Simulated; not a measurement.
TiRh: changes ranked by their effect on the pressure

```yaml
crystal:
  lattice:
    - [2.98800, 0.00000, 0.00000]
    - [0.00000, 2.98800, 0.00000]
    - [0.00000, 0.00000, 3.35000]
  atoms:
    - { symbol: Ti, position: [0.50000, 0.50000, 0.50000] }
    - { symbol: Rh, position: [0.00000, 0.00000, 0.00000] }
```

Atoms are numbered in the order listed.

The cell is COD entry 1523124, as deposited and not checked against the literature; nothing was relaxed.

Spin polarisation is left out, and whether a magnetic state lies lower isn't shown here.

Computed with an electronic-structure code, DFT, PBE, all-electron LAPW, scalar-relativistic.

Numerical set-up: a Γ-centred 14×14×12 k mesh, Fermi–Dirac smearing of 0.05 eV, basis error target 0.25 meV/atom, no spin polarisation.

In this reference run the pressure is 0.5 GPa (positive in compression). Each change below is made alone, on the same k mesh, with fractional coordinates held unless an atom is moved; x, y and z are the Cartesian axes.

(1) One change shifts the pressure by -12.4 GPa. Which?
A. volume scaled by 0.97
B. atom 2 (Rh) moved by (0.0849, 0.0849, 0.0000) Å
C. z strained by -1 % at fixed volume
D. functional pbesol
E. functional lda
F. no relativity

Results:

(1) E. The others give: volume scaled by 0.97, +6.2 GPa; functional pbesol, -7.2 GPa; no relativity, +4.4 GPa; z strained by -1 % at fixed volume, +0.1 GPa; atom 2 (Rh) moved by (0.0849, 0.0849, 0.0000) Å, +0.8 GPa.

Cost: 7 timed runs behind this (inputs of 2 atoms) took 51 s to 4.8 min of wall time each (median 2.9 min), on one thread (processor not recorded). The program was a development build.
